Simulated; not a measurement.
**SCF settings and convergence: Ni**

System: Ni, a measured crystal structure (space group Fm-3m); the cell holds 1 atom. The computed pressure is over 10 GPa in size, so the cell is far from the computed equilibrium volume. Source: COD entry 9012988; it may be a high-temperature, high-pressure or metastable form.

```
CELL_PARAMETERS angstrom
0.00000 1.76795 1.76795
1.76795 0.00000 1.76795
1.76795 1.76795 0.00000
ATOMIC_POSITIONS crystal
Ni 0.00000 0.00000 0.00000
```

Site labels below count the atoms in this order, from 1.

Method: DFT, r2SCAN, PAW, plane waves, scalar-relativistic.

```json
{
 "Plane-wave cutoff": "500 eV",
 "k-point mesh": "14×14×14 (Γ-centred)",
 "Occupations": "Fermi–Dirac smearing, 0.05 eV",
 "Spin": "off"
}
```

The starting density is a sum of atomic densities corrected by a trained network, so it is already close to self-consistency.

Spin is off, though the compound may be magnetic.

Command:
```sh
dft run input.yaml --threads 2 --pin off --max-ram 5120MiB --backend cpu --events-out ev --progress --plain --runs-dir out
```

Machine: 2 threads of Arm Neoverse V1, on a shared host.

One run per row. The search for lower states is off throughout, and rows that name a mixer don't switch to direct minimisation unless they say so. “A, then B” is a new run with the settings A changed by B. Counts include iterations that the program adds to test a close or to solve more bands, and some failed runs stop two short of their limit.

```csv
settings,iteration limit,outcome,wall time (s),result against the default run
default SCF settings,default,converged in 8 iterations,1.9,reference
fixed occupations,50,converged in 9 iterations,1.9,"free energy shifted by +217 meV/atom, zero-width estimate shifted by +203 meV/atom, but the bands overlap, so whole fillings don't suit this cell, pressure -8.2 GPa against -12.2"
cutoff 520 eV,default,converged in 8 iterations,1.5,free energy shifted by -0.6 meV/atom
"Broyden, β 0.7, preconditioner Kerker scaled by the density of states",50,converged in 14 iterations,2.1,the same free energy
"Anderson, β 0.2, history 12, no preconditioner",50,converged in 8 iterations,1.5,the same free energy
misspelt key scf.maxiter,default,input refused,0.02,"YAML parse error: error: line 18 column 3: unknown field `maxiter`, expected one of max_iter, algorithm, n_extra_bands, self_checks, convergence, lower_state_search, omitted_lower_state_checks, lower_solution_reach, mixing, [...]"
density-residual threshold 1e-4 eV,default,converged in 6 iterations,1.4,"the same free energy, pressure -12.3 GPa against -12.2"
"Broyden, β 0.1, history 3, no preconditioner",50,converged in 9 iterations,1.7,the same free energy
density-residual threshold 1e-2 eV,default,converged in 6 iterations,1.4,"the same free energy, the program's other tests kept it going past the loose threshold, pressure -12.3 GPa against -12.2"
k-point mesh 7x7x7,50,converged in 8 iterations,0.7,"free energy shifted by -7.8 meV/atom, pressure -12.3 GPa against -12.2"
"Fermi–Dirac width 0.003 eV, no switch to direct minimisation",50,converged in 8 iterations,1.5,"free energy shifted by +16.3 meV/atom, zero-width estimate shifted by +2.0 meV/atom, pressure -12.5 GPa against -12.2"
```

With the default settings (MSR1 mixing, preconditioner none) the run converges, with no gap on the k-mesh. At the default threshold and band count the same state takes 8 iterations at best (“default SCF settings”) and 14 at worst (“Broyden, β 0.7, preconditioner Kerker scaled by the density of states”). 1 of 11 runs gave no result.
